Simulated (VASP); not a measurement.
# HBr (Fmmm) in VASP: further runs

One crystal, HBr, is run at these levels: r2SCAN; tasks: single point.

Program: VASP 6.6.1. These are calculated values, not measurements. Logs are shortened: lines on timing, memory, paths and dates and some standing lists are left out, and cuts for length are marked.

**1. The structure**

It takes space group Fmmm (No. 69, orthorhombic). The conventional cell has a = 5.555 Å, b = 5.640 Å, c = 6.063 Å, α = 90.00°, β = 90.00°, γ = 90.00°. Br (site symmetry mmm) is surrounded by 6 H at 2.78 to 3.03 Å. H (site symmetry mmm) has 6 Br at 2.78 to 3.03 Å as nearest neighbours.

**2. Single point, r2SCAN**

Input file INCAR:

```
  PREC = Accurate
  ENCUT = 700
  EDIFF = 1E-6
  ISMEAR = 0
  SIGMA = 0.05
  LREAL = F
  LASPH = T
  NELM = 100
  ALGO = Normal
  ISIF = 2
  LWAVE = F
  LCHARG = F
  METAGGA = R2SCAN
  LMIXTAU = T
  NBANDS = 11
  ADDGRID = F
```

Input file KPOINTS:

```
regular mesh
0
Gamma
  7 7 7
```

Input file POSCAR:

```
HBr
1.0
    0.0000000000      2.8200000000      3.0315000000
    2.7775000000      0.0000000000      3.0315000000
    2.7775000000      2.8200000000      0.0000000000
Br H
1 1
Direct
    0.5164780000      0.4925340000      0.5064700000
   -0.0340740000      0.0158880000      0.0072990000
```

Potentials or basis: VASP PAW PBE potentials, release 64 (Br, H_h).

Started as:

```bash
> cat potpaw_PBE.64/Br/POTCAR potpaw_PBE.64/H_h/POTCAR > POTCAR
> mpirun -np 1 vasp_std > vasp.out
```

OUTCAR:

```text
PREC = Accurate
   ENCUT = 700
   EDIFF = 1E-6
   ISMEAR = 0
   LREAL = F
   LASPH = T
   NELM = 100
   ISIF = 2
   METAGGA = R2SCAN

 Found    172 irreducible k-points:

 Following reciprocal coordinates:
            Coordinates               Weight
  0.000000  0.000000  0.000000      1.000000
  0.142857 -0.000000 -0.000000      2.000000
 -0.142857 -0.142857 -0.142857      2.000000
 -0.000000  0.000000  0.142857      2.000000
  0.000000  0.142857  0.000000      2.000000
  0.285714 -0.000000  0.000000      2.000000
   k-points           NKPTS =    172   k-points in BZ     NKDIM =    172   number of bands    NBANDS=     11
   number of dos      NEDOS =    301   number of ions     NIONS =      2
   total plane-waves  NPLWV =  46656
   dimension x,y,z NGX =    36 NGY =   36 NGZ =   36
   dimension x,y,z NGXF=    72 NGYF=   72 NGZF=   72
   ions per type =               1   1
   NGX,Y,Z   is equivalent  to a cutoff of  14.45, 14.56, 15.12 a.u.
   NGXF,Y,Z  is equivalent  to a cutoff of  28.91, 29.11, 30.24 a.u.
 SYSTEM =  unknown system
   PREC   = accura    normal or accurate (medium, high low for compatibility)
   ISTART =      0    job   : 0-new  1-cont  2-samecut
   ICHARG =      2    charge: 1-file 2-atom 10-const
   ISPIN  =      1    spin polarized calculation?
   LNONCOLLINEAR =      F non collinear calculations
   LSORBIT =      F    spin-orbit coupling
   LASPH  =      T    aspherical Exc in radial PAW
   ENCUT  =  700.0 eV  51.45 Ry    7.17 a.u.   8.93  8.87  8.54*2*pi/ulx,y,z
   NELM   =    100;   NELMIN=  2; NELMDL= -5     # of ELM steps
   EDIFF  = 0.1E-05   stopping-criterion for ELM
   LREAL  =      F    real-space projection
   EDIFFG = 0.1E-04   stopping-criterion for IOM
   NSW    =      0    number of steps for IOM
   IBRION =     -1    ionic relax: 0-MD 1-quasi-New 2-CG
   NFREE  =      0    steps in history (QN), initial steepest desc. (CG)
   ISIF   =      2    stress and relaxation
   ISYM   =      2    0-nonsym 1-usesym 2-fastsym
   POTIM  = 0.5000    time-step for ionic-motion
   TEBEG  =    0.0;   TEEND  =   0.0 temperature during run
   PSTRESS=    0.0 pullay stress
   NELECT =       8.0000    total number of electrons
   NUPDOWN=      -1.0000    fix difference up-down
   EMIN   =  10.00;   EMAX   =-10.00  energy-range for DOS
   EFERMI =   0.00;   METHOD = LEGACY
   ISMEAR =     0;   SIGMA  =   0.05  broadening in eV -4-tet -1-fermi 0-gaus
   EFERMI_NEDOS =   21; number of points for ismear=-14 and -15
   IALGO  =     38    algorithm
   IMIX   =      4    mixing-type and parameters
     AMIX     =   0.40;   BMIX     =  1.00
     AMIX_MAG =   1.60;   BMIX_MAG =  1.00
  volume/ion in A,a.u.               =      23.74       160.23
  Fermi-wavevector in a.u.,A,eV,Ry     =   0.904152  1.708599 11.122628  0.817490
  Thomas-Fermi vector in A             =   2.027564
   LORBIT       =      0    0 simple, 1 ext, 2 COOP (PROOUT), +10 PAW based schemes
   METAGGA = R2SCAN    functional components
   LHFCALC =     F    Hartree Fock is set to
   AEXX    =    0.0000 exact exchange contribution
   IVDW    =     0    specifies the selected vdW correction
   LEPSILON=     F    determine dielectric tensor
   LRPA    =     F    only Hartree local field effects (RPA)
 non-spin polarized calculation
 Gauss-broadening in eV      SIGMA  =   0.05
  energy-cutoff  :      700.00
  volume of cell :       47.49
 maximum number of plane-waves:      2021
   NGX = 17   NGY = 17   NGZ = 17

 number of electron       8.0000000 magnetization

 Free energy of the ion-electron system (eV)
  ---------------------------------------------------
  ext. energy  EPLUGINS =         0.00000000
  ---------------------------------------------------
  free energy    TOTEN  =       -14.22995447 eV

  energy without entropy =      -14.22865879  energy(sigma->0) =      -14.22930663

 E-fermi :  -2.3145     XC(G=0):  -7.9422

 val. band max:       -2.3170914075   @ k =   0.4286   0.4286   0.0000
 cond. band min:      -2.2979646288   @ k =   0.0000   0.4286   0.4286
 fundamental gap:      0.0191267787
 Fermi energy:        -2.3144587782

 k-point     1 :       0.0000    0.0000    0.0000
  band No.  band energies     occupation
      1     -16.1126      2.00000
      2      -2.7958      2.00000
      3      -2.3665      1.85884
      4      -2.2702      0.21106
      5      -2.1768      0.00010
      6       8.3397      0.00000
      7       9.4423      0.00000
      8       9.9679      0.00000
      9      10.0381      0.00000
     10      11.9606      0.00000
     11      12.7368      0.00000

 k-point     2 :       0.1429   -0.0000   -0.0000
  band No.  band energies     occupation
      1     -16.0493      2.00000
      2      -3.7630      2.00000
      3      -2.3838      1.95026
      4      -2.3496      1.68041
      5      -1.3292      0.00000
      6       7.7895      0.00000
      7       9.3165      0.00000
      8       9.6979      0.00000
      9      10.1655      0.00000
     10      11.1932      0.00000
     11      11.5814      0.00000

 k-point     3 :      -0.1429   -0.1429   -0.1429
  band No.  band energies     occupation
      1     -16.0489      2.00000
      2      -3.7761      2.00000
      3      -2.3915      1.97064
      4      -2.3476      1.65213
      5      -1.3060      0.00000
      6       7.7517      0.00000
      7       9.3595      0.00000
      8       9.6847      0.00000
      9      10.1859      0.00000
     10      11.1657      0.00000
     11      11.6445      0.00000

 k-point     4 :      -0.0000    0.0000    0.1429
  band No.  band energies     occupation
      1     -16.0488      2.00000
      2      -3.7802      2.00000
      3      -2.3914      1.97043
      4      -2.3477      1.65248
      5      -1.3006      0.00000
      6       7.7397      0.00000
      7       9.3575      0.00000
      8       9.7020      0.00000
      9      10.1967      0.00000
     10      11.1863      0.00000
     11      11.6207      0.00000

 k-point     5 :       0.0000    0.1429    0.0000
  band No.  band energies     occupation
      1     -16.0490      2.00000
      2      -3.7759      2.00000
      3      -2.3841      1.95116
      4      -2.3490      1.67200
      5      -1.3127      0.00000
      6       7.7512      0.00000
      7       9.3173      0.00000
      8       9.7547      0.00000
      9      10.1867      0.00000
     10      11.2188      0.00000
     11      11.5545      0.00000

 k-point     6 :       0.2857   -0.0000    0.0000
  band No.  band energies     occupation
      1     -15.9009      2.00000
      2      -4.8302      2.00000
      3      -2.4945      2.00000
      4      -2.4236      1.99798
      5      -0.5620      0.00000
      6       6.4362      0.00000
      7       8.8333      0.00000
      8       9.4825      0.00000
      9      10.1641      0.00000
     10      12.0692      0.00000
     11      12.1617      0.00000

 [... further k-points ...]

------------------------ aborting loop because EDIFF is reached ----------------------------------------

  FORCE on cell =-STRESS in cart. coord.  units (eV):
  Direction    XX          YY          ZZ          XY          YZ          ZX
  --------------------------------------------------------------------------------------
  -------------------------------------------------------------------------------------
  Total       -2.9960483     -2.8676550     -1.3624144     -0.0593654      0.0626537     -0.0319942
  in kB     -101.0807950    -96.7490574    -45.9651916     -2.0028734      2.1138141     -1.0794231
  external PRESSURE =     -81.2650147 kB  Pullay stress =       0.0000000 kB

 VOLUME and BASIS-vectors are now :
 -----------------------------------------------------------------------------
  energy-cutoff  :      700.00
  volume of cell :       47.49
      direct lattice vectors                 reciprocal lattice vectors
     0.000000000  2.820000000  3.031500000    -0.180018002  0.177304965  0.164934851
     2.777500000  0.000000000  3.031500000     0.180018002 -0.177304965  0.164934851
     2.777500000  2.820000000  0.000000000     0.180018002  0.177304965 -0.164934851

 POSITION                                       TOTAL-FORCE (eV/Angst)
 -----------------------------------------------------------------------------------
      2.77473      2.88471      3.05882        -0.333413      0.612150      0.131578
      0.06440      2.74449      2.97637         0.333413     -0.612150     -0.131578
 -----------------------------------------------------------------------------------
    total drift:                               -0.000030      0.000136      0.000050

  FREE ENERGIE OF THE ION-ELECTRON SYSTEM (eV)
  ---------------------------------------------------
  free  energy   TOTEN  =       -14.2299544695 eV

  energy  without entropy=      -14.2286587868  energy(sigma->0) =      -14.22930663
```

Run time: 5 min. Hardware: 1 thread of Intel Xeon Platinum 8488C (Sapphire Rapids), shared host; peak memory 0.31 GiB.

The run converged, but some of its settings lie outside the range that counts as converged, so its numbers aren't taken as properties of the crystal.

What came out:

```yaml
Free_energy: -14.2300 eV
Largest_force: 0.709 eV/Å
Band_gap_on_the_k_mesh: none (metal or under the smearing width)
```

Caveat: the cutoff is under 1.25 times the usual one of these potentials, so pressure, stress and relaxed cells hold a basis-set (Pulay) error; the PAW data sets were made with another functional, which shifts forces and pressure a little.

**3. Single point, r2SCAN**

INCAR, as its differences from that of step 2:

```diff
@@ -1,3 +1,3 @@
   PREC = Accurate
-  ENCUT = 700
+  ENCUT = 800
   EDIFF = 1E-6
```

KPOINTS is that of step 2.

Input file POSCAR:

```
HBr
1.0
    0.0000000000      2.8200000000      3.0315000000
    2.7775000000      0.0000000000      3.0315000000
    2.7775000000      2.8200000000      0.0000000000
Br H
1 1
Direct
    0.5000000000      0.5000000000      0.5000000000
    0.0000000000      0.0000000000      0.0000000000
```

Potentials or basis: VASP PAW PBE potentials, release 64 (Br, H_h).

Started as:

```bash
> cat potpaw_PBE.64/Br/POTCAR potpaw_PBE.64/H_h/POTCAR > POTCAR
> mpirun -np 1 vasp_std > vasp.out
```

Wall time 2.5 min (1 thread of Intel Xeon Platinum 8488C (Sapphire Rapids), shared host); peak memory 0.29 GiB.

The run converged, but some of its settings lie outside the range that counts as converged, so its numbers aren't taken as properties of the crystal.

Results:

- Free energy: -14.1699 eV
- Band gap on the k mesh: none (metal or under the smearing width)

Caveat: the cutoff is under 1.25 times the usual one of these potentials, so pressure, stress and relaxed cells hold a basis-set (Pulay) error; the PAW data sets were made with another functional, which shifts forces and pressure a little.

**4. Single point, r2SCAN**

INCAR is that of step 3.

KPOINTS is that of step 3.

Input file POSCAR:

```
HBr
1.0
    0.0000000000      2.8200000000      3.0315000000
    2.7775000000      0.0000000000      3.0315000000
    2.7775000000      2.8200000000      0.0000000000
Br H
1 1
Direct
    0.5164780000      0.4925340000      0.5064700000
   -0.0340740000      0.0158880000      0.0072990000
```

Started as:

```bash
> cat potpaw_PBE.64/Br/POTCAR potpaw_PBE.64/H_h/POTCAR > POTCAR
> mpirun -np 1 vasp_std > vasp.out
```

Wall time 6.9 min (1 thread of Intel Xeon Platinum 8488C (Sapphire Rapids), shared host); peak memory 0.37 GiB.

The run converged, but some of its settings lie outside the range that counts as converged, so its numbers aren't taken as properties of the crystal.

Results:

- Free energy: -14.2294 eV
- Largest force: 0.709 eV/Å
- Band gap on the k mesh: none (metal or under the smearing width)

Caveat: the cutoff is under 1.25 times the usual one of these potentials, so pressure, stress and relaxed cells hold a basis-set (Pulay) error; the PAW data sets were made with another functional, which shifts forces and pressure a little.

**5. Single point, r2SCAN**

INCAR, as its differences from that of step 4:

```diff
@@ -3,3 +3,3 @@
   EDIFF = 1E-6
-  ISMEAR = 0
+  ISMEAR = -5
   SIGMA = 0.05
```

KPOINTS is that of step 4.

Input file POSCAR:

```
HBr
1.0
    0.0000000000      2.8200000000      3.0315000000
    2.7775000000      0.0000000000      3.0315000000
    2.7775000000      2.8200000000      0.0000000000
Br H
1 1
Direct
    0.5000000000      0.5000000000      0.5000000000
    0.0000000000      0.0000000000      0.0000000000
```

Potentials or basis: VASP PAW PBE potentials, release 64 (Br, H_h).

Started as:

```bash
> cat potpaw_PBE.64/Br/POTCAR potpaw_PBE.64/H_h/POTCAR > POTCAR
> mpirun -np 1 vasp_std > vasp.out
```

OUTCAR:

```text
PREC = Accurate
   ENCUT = 800
   EDIFF = 1E-6
   ISMEAR = -5
   LREAL = F
   LASPH = T
   NELM = 100
   ISIF = 2
   METAGGA = R2SCAN

 Found     64 irreducible k-points:

 Following reciprocal coordinates:
            Coordinates               Weight
  0.000000  0.000000  0.000000      1.000000
  0.142857 -0.000000 -0.000000      8.000000
  0.285714 -0.000000  0.000000      8.000000
  0.428571 -0.000000 -0.000000      8.000000
  0.142857  0.142857  0.000000      2.000000
[... 162 lines left out ...]
------------------------ aborting loop because EDIFF is reached ----------------------------------------

  FORCE on cell =-STRESS in cart. coord.  units (eV):
  Direction    XX          YY          ZZ          XY          YZ          ZX
  --------------------------------------------------------------------------------------
  -------------------------------------------------------------------------------------
  Total       -3.1028036     -2.6832487     -1.3751242      0.0000000      0.0000000      0.0000000
  in kB     -104.6825101    -90.5275491    -46.3939947      0.0000000      0.0000000      0.0000000
  external PRESSURE =     -80.5346846 kB  Pullay stress =       0.0000000 kB

 VOLUME and BASIS-vectors are now :
 -----------------------------------------------------------------------------
  energy-cutoff  :      800.00
  volume of cell :       47.49
      direct lattice vectors                 reciprocal lattice vectors
     0.000000000  2.820000000  3.031500000    -0.180018002  0.177304965  0.164934851
     2.777500000  0.000000000  3.031500000     0.180018002 -0.177304965  0.164934851
     2.777500000  2.820000000  0.000000000     0.180018002  0.177304965 -0.164934851

 POSITION                                       TOTAL-FORCE (eV/Angst)
 -----------------------------------------------------------------------------------
      2.77750      2.82000      3.03150         0.000000      0.000000      0.000000
      0.00000      0.00000      0.00000         0.000000      0.000000     -0.000000
 -----------------------------------------------------------------------------------
    total drift:                               -0.000000     -0.000000      0.000000

  FREE ENERGIE OF THE ION-ELECTRON SYSTEM (eV)
  ---------------------------------------------------
  free  energy   TOTEN  =       -14.1657036236 eV

  energy  without entropy=      -14.1657036236  energy(sigma->0) =      -14.16570362
```

stdout:

```text
POSCAR found type information on POSCAR BrH
 POSCAR found :  2 types and       2 ions
 scaLAPACK will be used
 -----------------------------------------------------------------------------
|                                                                             |
[... 23 lines left out ...]
|     occupations, so forces and stress will be inaccurate. We suggest        |
|     using a different smearing scheme ISMEAR = 1 or 2 for metals in         |
|     relaxations.                                                            |
|                                                                             |
 -----------------------------------------------------------------------------
```

Wall time 2.3 min (1 thread of Intel Xeon Platinum 8488C (Sapphire Rapids), shared host); peak memory 0.28 GiB.

The run converged, but some of its settings lie outside the range that counts as converged, so its numbers aren't taken as properties of the crystal.

Results:

```
Free energy            : -14.1657 eV
Band gap on the k mesh : none (metal or under the smearing width)
```

Caveat: the cutoff is under 1.25 times the usual one of these potentials, so pressure, stress and relaxed cells hold a basis-set (Pulay) error; the PAW data sets were made with another functional, which shifts forces and pressure a little; tetrahedron occupations give inexact forces and stress in metals.

**6. Single point, r2SCAN**

INCAR is that of step 5.

KPOINTS is that of step 5.

Input file POSCAR:

```
HBr
1.0
    0.0000000000      2.8200000000      3.0315000000
    2.7775000000      0.0000000000      3.0315000000
    2.7775000000      2.8200000000      0.0000000000
Br H
1 1
Direct
    0.5164780000      0.4925340000      0.5064700000
   -0.0340740000      0.0158880000      0.0072990000
```

Potentials or basis: VASP PAW PBE potentials, release 64 (Br, H_h).

Started as:

```bash
> cat potpaw_PBE.64/Br/POTCAR potpaw_PBE.64/H_h/POTCAR > POTCAR
> mpirun -np 1 vasp_std > vasp.out
```

Wall time 6.6 min (1 thread of Intel Xeon Platinum 8488C (Sapphire Rapids), shared host); peak memory 0.37 GiB.

These settings aren't checked as converged: the numbers below hold their error.

Results:

```yaml
Free_energy: -14.2285 eV
Largest_force: 0.744 eV/Å
Band_gap_on_the_k_mesh: none (metal or under the smearing width)
```

Caveat: the cutoff is under 1.25 times the usual one of these potentials, so pressure, stress and relaxed cells hold a basis-set (Pulay) error; the PAW data sets were made with another functional, which shifts forces and pressure a little; tetrahedron occupations give inexact forces and stress in metals.
